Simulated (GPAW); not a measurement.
Here is a GPAW 26.7.0 calculation.

run.py

```python
from ase.dft.bandgap import bandgap
from ase.io import read, write
from ase.units import GPa
from gpaw import GPAW, PW

atoms = read('SnSb.xyz')

calc = GPAW(mode=PW(600),
            xc='PBE',
            kpts={'size': (8, 8, 8), 'gamma': True},
            occupations={'name': 'methfessel-paxton', 'order': 0, 'width': 0.027000000000000003},
            nbands=25,
            convergence={'density': 1e-05, 'energy': 1e-05},
            maxiter=150,
            txt='gpaw.txt')
atoms.calc = calc
energy = atoms.get_potential_energy()
forces = atoms.get_forces()
stress = atoms.get_stress()
calc.write('gs.gpw')
write('result.traj', atoms)
print(f'Energy: {energy:.6f} eV')
print('Forces (eV/A):')
print(forces.round(4))
print('Stress (GPa):', (stress / GPa).round(3))
print('Fermi level:', round(calc.get_fermi_level(), 4), 'eV')
print(f'Gap: {bandgap(calc)[0]:.4f} eV, direct: {bandgap(calc, direct=True)[0]:.4f} eV')
```

File SnSb.xyz:

```xyz
2
Lattice="2.1534146819 1.2432745463 3.5737473948 -2.1534146819 1.2432745463 3.5737473948 0.0000000000 -2.4865490925 3.5737473948" Properties=species:S:1:pos:R:3 pbc="T T T"
Sb     0.0000000000      0.0000000001      5.3606210922
Sn     0.0000000000      0.0000000000      0.0000000000
```

Potentials or basis: GPAW PAW data sets (gpaw-data 1.2.1), pw.

Launch:

```console
$ OMP_NUM_THREADS=1 python run.py
```

Problem. Estimate the band gap on the k mesh.

Solution. None (metal or under the smearing width).

Problem. Predict the pressure.

Solution. 1.4 GPa.

Stress tensor (GPa, compression positive):
```
1.79 0.00 0.00
0.00 1.79 0.00
0.00 0.00 0.73
```

Spin-orbit coupling is left out, which matters for the levels of Sb.

The PBE single point behind this (2 atoms in its input) took 49 s on one thread of Arm Neoverse V1. The host was shared, so the time is rough.
